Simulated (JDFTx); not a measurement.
A run of JDFTx 1.7.0 (patched build):

Contents of BaBrF.in:

```
lattice Tetragonal 8.5188853698 14.0614520933
coords-type Lattice
ion Ba     0.0000000000     0.5000000000     0.8089000000 1
ion Ba     0.5000000000     0.0000000000     0.1911000000 1
ion Br     0.0000000000     0.5000000000     0.3503000000 1
ion Br     0.5000000000     0.0000000000     0.6497000000 1
ion F      0.5000000000     0.5000000000     0.0000000000 1
ion F      0.0000000000     0.0000000000     0.0000000000 1

ion-species pseudo/Ba.upf
ion-species pseudo/Br.upf
ion-species pseudo/F.upf
elec-cutoff 42 336
elec-ex-corr gga-PBEsol
kpoint-folding 2 2 2
elec-smearing Fermi 0.0018374661
elec-n-bands 32
electronic-SCF nIterations 100 energyDiffThreshold 1e-09
electronic-minimize nIterations 30 energyDiffThreshold 1e-7
converge-empty-states yes
forces-output-coords Cartesian

dump-name run.$VAR
dump End Ecomponents EigStats BandEigs Kpoints Forces Stress ElecDensity Dtot KEdensity
```

Potentials or basis: PseudoDojo-SR-PBEsol-0.4.1-standard with smoothed tails.

Command:

```console
$ jdftx -c 2 -i BaBrF.in -o BaBrF.out
```

Hardware: 2 threads of Arm Neoverse V2, with other jobs on the host.

Q: How long does it take, and how much memory?

A: Run time: 73 s on 2 threads of Arm Neoverse V2, with other jobs on the host, peak memory 0.27 GiB. Counts: scf iterations 16, bands 32, k points 6, plane waves 13249.
